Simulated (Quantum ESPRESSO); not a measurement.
# AlAs (F-43m) in Quantum ESPRESSO: settings compared

One crystal, AlAs, is run at these levels: PBEsol, PBE; tasks: single point.

Everything below comes from runs of Quantum ESPRESSO 7.5. Logs are shortened: lines on timing, memory, paths and dates and some standing lists are left out, and cuts for length are marked.

## 1. Starting point

The structure is cubic, space group F-43m (No. 216). The conventional cell has a = 5.661 Å, b = 5.661 Å, c = 5.661 Å, α = 90.00°, β = 90.00°, γ = 90.00°. As (site symmetry -43m) is surrounded by 4 Al at 2.45 Å. Al (site symmetry -43m) is surrounded by 4 As at 2.45 Å.

## 2. Single point, PBEsol

File scf.in:

```
&CONTROL
  calculation = 'scf'
  prefix = 'pwscf'
  outdir = './tmp'
  pseudo_dir = './pseudo'
/
&SYSTEM
  ibrav = 0
  nat = 2
  ntyp = 2
  ecutwfc = 84
  nbnd = 15
  occupations = 'smearing'
  smearing = 'fd'
  degauss = 0.00367493
  force_symmorphic = .true.
/
&ELECTRONS
  conv_thr = 4d-10
  electron_maxstep = 120
  mixing_beta = 0.5
/
ATOMIC_SPECIES
As    74.9216 As.upf
Al    26.9815 Al.upf
CELL_PARAMETERS angstrom
   0.0000000000    2.8304000000    2.8304000000
   2.8304000000    0.0000000000    2.8304000000
   2.8304000000    2.8304000000    0.0000000000
ATOMIC_POSITIONS angstrom
As     4.2456000000    4.2456000000    4.2456000000
Al     0.0000000000    0.0000000000    0.0000000000
K_POINTS automatic
16 16 16 0 0 0
```

File nscf.in:

```
&CONTROL
  calculation = 'nscf'
  prefix = 'pwscf'
  outdir = './tmp'
  pseudo_dir = './pseudo'
/
&SYSTEM
  ibrav = 0
  nat = 2
  ntyp = 2
  ecutwfc = 84
  nbnd = 34
  occupations = 'fixed'
  force_symmorphic = .true.
/
&ELECTRONS
  conv_thr = 1d-08
  diago_full_acc = .true.
  diago_thr_init = 1d-06
/
ATOMIC_SPECIES
As    74.9216 As.upf
Al    26.9815 Al.upf
CELL_PARAMETERS angstrom
   0.0000000000    2.8304000000    2.8304000000
   2.8304000000    0.0000000000    2.8304000000
   2.8304000000    2.8304000000    0.0000000000
ATOMIC_POSITIONS angstrom
As     4.2456000000    4.2456000000    4.2456000000
Al     0.0000000000    0.0000000000    0.0000000000
K_POINTS automatic
16 16 16 0 0 0
```

Potentials or basis: PseudoDojo 0.4.1 SR PBEsol standard.

Command:

```console
$ OMP_NUM_THREADS=1 pw.x -in scf.in > scf.out
$ OMP_NUM_THREADS=1 pw.x -in nscf.in > nscf.out
```

scf.out:

```text
This program is part of the open-source Quantum ESPRESSO suite
     for quantum simulation of materials; please cite
[... 9 lines left out ...]
     --------------------
     sticks:   dense  smooth     PW     G-vecs:    dense   smooth      PW
     Sum        1333    1333    379                31879    31879    5029

     Using Slab Decomposition

     bravais-lattice index     =            0
     lattice parameter (alat)  =       7.5642  a.u.
     unit-cell volume          =     306.0343 (a.u.)^3
     number of atoms/cell      =            2
     number of atomic types    =            2
     number of electrons       =        18.00
     number of Kohn-Sham states=           15
     kinetic-energy cutoff     =      84.0000  Ry
     charge density cutoff     =     336.0000  Ry
     scf convergence threshold =      4.0E-10
     mixing beta               =       0.5000
     number of iterations used =            8  plain     mixing
     Exchange-correlation= PBESOL
                           (   1   4  10   8   0   0   0)

     celldm(1)=   7.564177  celldm(2)=   0.000000  celldm(3)=   0.000000
     celldm(4)=   0.000000  celldm(5)=   0.000000  celldm(6)=   0.000000

     crystal axes: (cart. coord. in units of alat)
               a(1) = (   0.000000   0.707107   0.707107 )
               a(2) = (   0.707107   0.000000   0.707107 )
               a(3) = (   0.707107   0.707107   0.000000 )

     reciprocal axes: (cart. coord. in units 2 pi/alat)
               b(1) = ( -0.707107  0.707107  0.707107 )
               b(2) = (  0.707107 -0.707107  0.707107 )
               b(3) = (  0.707107  0.707107 -0.707107 )

     PseudoPot. # 1 for As read from file:
     As.upf
     Pseudo is Norm-conserving + core correction, Zval = 15.0
     Generated using ONCVPSP code by D. R. Hamann
     Using radial grid of 1342 points,  6 beta functions with:
                l(1) =   0
                l(2) =   0
                l(3) =   1
                l(4) =   1
                l(5) =   2
                l(6) =   2

     PseudoPot. # 2 for Al read from file:
     Al.upf
     Pseudo is Norm-conserving + core correction, Zval =  3.0
     Generated using ONCVPSP code by D. R. Hamann
     Using radial grid of 1876 points,  6 beta functions with:
                l(1) =   0
                l(2) =   0
                l(3) =   1
                l(4) =   1
                l(5) =   2
                l(6) =   2

     atomic species   valence    mass     pseudopotential
     As               15.00    74.92160     As( 1.00)
     Al                3.00    26.98150     Al( 1.00)

     24 Sym. Ops. (no inversion) found

   Cartesian axes

     site n.     atom                  positions (alat units)
         1        As     tau(   1) = (   1.0606602   1.0606602   1.0606602  )
         2        Al     tau(   2) = (   0.0000000   0.0000000   0.0000000  )

     number of k points=   145  Fermi-Dirac smearing, width (Ry)=  0.0037

     Number of k-points >= 100: set verbosity='high' to print them.

     Dense  grid:    31879 G-vectors     FFT dimensions: (  45,  45,  45)

     Initial potential from superposition of free atoms

     starting charge      17.9974, renormalised to      18.0000
     Starting wfcs are   13 randomized atomic wfcs +    2 random wfcs

     Self-consistent Calculation

     iteration #  1     ecut=    84.00 Ry     beta= 0.50
     Davidson diagonalization with overlap
     ethr =  1.00E-02,  avg # of iterations =  6.3

     Threshold (ethr) on eigenvalues was too large:
     Diagonalizing with lowered threshold

     Davidson diagonalization with overlap
     ethr =  3.41E-04,  avg # of iterations =  3.0

     total energy              =    -216.56496446 Ry
     estimated scf accuracy    <       0.06159384 Ry

     iteration #  2     ecut=    84.00 Ry     beta= 0.50
     Davidson diagonalization with overlap
     ethr =  3.42E-04,  avg # of iterations =  1.8

     total energy              =    -216.56999885 Ry
     estimated scf accuracy    <       0.00617206 Ry

     iteration #  3     ecut=    84.00 Ry     beta= 0.50
     Davidson diagonalization with overlap
     c_bands:  1 eigenvalues not converged
     ethr =  3.43E-05,  avg # of iterations =  4.7

     total energy              =    -216.57010936 Ry
     estimated scf accuracy    <       0.00074311 Ry

     iteration #  4     ecut=    84.00 Ry     beta= 0.50
     Davidson diagonalization with overlap
     ethr =  4.13E-06,  avg # of iterations =  3.6

     total energy              =    -216.57014690 Ry
     estimated scf accuracy    <       0.00001747 Ry

     iteration #  5     ecut=    84.00 Ry     beta= 0.50
     Davidson diagonalization with overlap
     ethr =  9.71E-08,  avg # of iterations =  2.1

     total energy              =    -216.57015004 Ry
     estimated scf accuracy    <       0.00000053 Ry

     iteration #  6     ecut=    84.00 Ry     beta= 0.50
     Davidson diagonalization with overlap
     ethr =  2.92E-09,  avg # of iterations =  2.3

     total energy              =    -216.57015018 Ry
     estimated scf accuracy    <       0.00000002 Ry

     iteration #  7     ecut=    84.00 Ry     beta= 0.50
     Davidson diagonalization with overlap
     ethr =  1.19E-10,  avg # of iterations =  2.9

     total energy              =    -216.57015019 Ry
     estimated scf accuracy    <       0.00000002 Ry

     iteration #  8     ecut=    84.00 Ry     beta= 0.50
     Davidson diagonalization with overlap
     ethr =  1.14E-10,  avg # of iterations =  1.0

     total energy              =    -216.57015018 Ry
     estimated scf accuracy    <       0.00000001 Ry

     iteration #  9     ecut=    84.00 Ry     beta= 0.50
     Davidson diagonalization with overlap
     ethr =  8.02E-11,  avg # of iterations =  2.0

     total energy              =    -216.57015018 Ry
     estimated scf accuracy    <          1.9E-09 Ry

     iteration # 10     ecut=    84.00 Ry     beta= 0.50
     Davidson diagonalization with overlap
     ethr =  1.06E-11,  avg # of iterations =  1.0

     total energy              =    -216.57015018 Ry
     estimated scf accuracy    <          6.6E-10 Ry

     iteration # 11     ecut=    84.00 Ry     beta= 0.50
     Davidson diagonalization with overlap
     ethr =  3.68E-12,  avg # of iterations =  2.0

     End of self-consistent calculation

     Number of k-points >= 100: set verbosity='high' to print the bands.

     the Fermi energy is     7.1018 ev

!    total energy              =    -216.57015018 Ry
     estimated scf accuracy    <          8.8E-11 Ry
     smearing contrib. (-TS)   =      -0.00000000 Ry
     internal energy E=F+TS    =    -216.57015018 Ry

     The total energy is F=E-TS. E is the sum of the following terms:
     one-electron contribution =    -135.18875370 Ry
     hartree contribution      =      74.85186415 Ry
     xc contribution           =     -49.19453459 Ry
     ewald contribution        =    -107.03872604 Ry

     convergence has been achieved in  11 iterations

=------------------------------------------------------------------------------=
   JOB DONE.
=------------------------------------------------------------------------------=
```

Run time: 4.5 min. Hardware: 1 thread of Arm Neoverse V2, shared host; peak memory 0.19 GiB.

Results:

```
Band gap on the k mesh, mean-field level : 1.33 eV, indirect (least direct gap 1.95 eV)
```

(Part 1 of 2 ends here.)
